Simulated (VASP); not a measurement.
The system is SnF2.

```
Sn F
1.0
     4.98890    0.00000    0.00000
     0.00000    5.13920    0.00000
     0.00000    0.00000    8.47770
Sn F
4 8
Cartesian
  1.3670 0.1182 1.1021
  1.1275 5.0210 5.3410
  3.8614 2.4514 7.3756
  3.6219 2.6878 3.1367
  2.6990 0.8377 8.4438
  4.7844 4.3015 4.2049
  0.2045 1.7319 0.0339
  2.2899 3.4073 4.2728
  1.8858 1.0381 3.2639
  0.6086 4.1011 7.5028
  4.3803 1.5315 5.2138
  3.1031 3.6077 0.9749
```

```yaml
Program: VASP 6.6.1
Task: relaxation of cell and atoms
Functional: PBE
Potentials_or_basis: VASP PAW PBE potentials, release 64 (Sn_d, F)
Cutoff: 520 eV
k_mesh: 6 × 5 × 3
Occupations: gaussian, width 0.1 eV
Spin: no spin polarisation
```

At the start: pressure 9.4 GPa; volume 18.11 Å³/atom.

Where does the relaxation end?

Over 83 steps the energy falls by 204.6 meV/atom and the volume is 19.16 Å³/atom (+5.8 %); space group P2_12_12_1 (No. 19, to 0.05 Å).

The path:
```
step  energy change (eV)  largest force (eV/Å)  pressure (GPa)  volume (Å³)
   1              0.0000                3.8711            9.42       217.36
   4             -1.4138                0.7516           -1.18       234.10
   7             -1.9375                0.2236            1.02       222.72
  10             -2.0333                0.1779           -0.49       229.29
  13             -2.0885                0.1098           -0.68       231.55
  16             -2.1251                0.1435            0.28       225.32
  19             -2.1517                0.1229            0.62       218.24
  22             -2.1644                0.1546           -0.41       221.58
  25             -2.1681                0.4308            1.15       218.21
  28             -2.2098                0.2327            0.18       219.79
  31             -2.2398                0.3034            0.29       219.72
  34             -2.3108                0.2125           -0.53       221.13
  37             -2.3707                0.1272            0.08       221.63
  40             -2.3897                0.1260            0.39       224.18
  43             -2.4020                0.0820           -0.18       226.86
  46             -2.4115                0.1618            0.24       226.17
  49             -2.4265                0.1381           -0.41       228.58
  52             -2.4345                0.0786            0.11       227.79
  55             -2.4388                0.1036           -0.07       229.89
  58             -2.4446                0.0455           -0.10       229.05
  61             -2.4455                0.0424           -0.05       228.78
  64             -2.4473                0.0250            0.04       228.58
  67             -2.4482                0.0325            0.00       229.02
  70             -2.4511                0.0339           -0.11       231.00
  73             -2.4532                0.0347            0.05       230.53
  76             -2.4541                0.0225            0.07       230.22
  79             -2.4547                0.0151           -0.08       230.33
  82             -2.4549                0.0128            0.00       230.05
  83             -2.4550                0.0092            0.00       229.97
```

Final structure:
```cif
data_structure
_symmetry_space_group_name_H-M 'P 1'
_symmetry_Int_Tables_number 1
_cell_length_a 5.1465
_cell_length_b 5.2743
_cell_length_c 8.4724
_cell_angle_alpha 90.000
_cell_angle_beta 90.000
_cell_angle_gamma 90.000
_cell_volume 229.97
loop_
_atom_site_label
_atom_site_type_symbol
_atom_site_fract_x
_atom_site_fract_y
_atom_site_fract_z
_atom_site_occupancy
Sn1 Sn 0.24496 0.99520 0.12304 1
Sn2 Sn 0.25504 0.00480 0.62304 1
Sn3 Sn 0.74496 0.50480 0.87696 1
Sn4 Sn 0.75504 0.49520 0.37696 1
F1 F 0.52106 0.13540 0.95682 1
F2 F 0.97894 0.86460 0.45682 1
F3 F 0.02106 0.36460 0.04318 1
F4 F 0.47894 0.63540 0.54318 1
F5 F 0.39778 0.24197 0.30083 1
F6 F 0.10222 0.75803 0.80083 1
F7 F 0.89778 0.25803 0.69917 1
F8 F 0.60222 0.74197 0.19917 1
```

Time and hardware: the PBE cell relaxation behind this (12 atoms in its input) took 65 min of wall time on 4 MPI ranks of Intel Xeon 6975P-C (Granite Rapids). Command: `mpirun -np 4 vasp_std > vasp.out`. The host was shared with other jobs, which can slow a run.
